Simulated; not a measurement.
CaF2 (Fluorite):

```xyz
3
Lattice="0.0000 2.7310 2.7310 2.7310 0.0000 2.7310 2.7310 2.7310 0.0000" Properties=species:S:1:pos:R:3 pbc="T T T"
Ca    0.0000    0.0000    0.0000
F     4.0965    4.0965    4.0965
F     1.3655    1.3655    1.3655
```

```yaml
Program: an electronic-structure code
Task: single point
Functional: PBE
Potentials_or_basis: built-in PAW
Cutoff: "420 eV (not typed: the program's choice for these potentials)"
k_mesh: 8 × 8 × 8
Occupations: fermi-dirac, width 0.05 eV
Spin: no spin polarisation
```

On this cell: pressure 2.2 GPa; largest force zero by symmetry; band gap on the k mesh 7.30 eV, indirect (least direct gap 7.56 eV).

The same run follows on a disturbed copy (atoms moved at random, drawn with an rms of 0.05 Å):

```
CELL_PARAMETERS angstrom
0.00000 2.73100 2.73100
2.73100 0.00000 2.73100
2.73100 2.73100 0.00000
ATOMIC_POSITIONS crystal
Ca 0.01836 0.99261 0.98939
F 0.74299 0.75433 0.75807
F 0.25247 0.23975 0.24184
```

Problem. What does the disturbed cell give?

Solution. The energy moves by +7.9 meV/atom; pressure 2.5 GPa; largest force 0.404 eV/Å; band gap on the k mesh 7.27 eV, indirect (least direct gap 7.53 eV).

Forces on the atoms (eV/Å):
```
Ca   0.168 -0.153 -0.211
F   -0.398  0.025  0.064
F    0.230  0.127  0.148
```

Stress tensor (GPa, compression positive):
```
2.64 0.05 0.05
0.05 2.47 0.94
0.05 0.94 2.44
```

A k mesh can miss the band edges.

Of two timed runs behind this (PBE single point; inputs of 3 atoms), the shorter took 1.1 s of wall time and the longer 10 s, on one thread of Intel Xeon at 2.3 GHz. Launch command: `dft run input.yaml --threads 1 --pin off --max-ram 3584MiB --backend cpu --events-out ev --progress --plain --runs-dir out`. The hosts were shared, and the program was a development build.
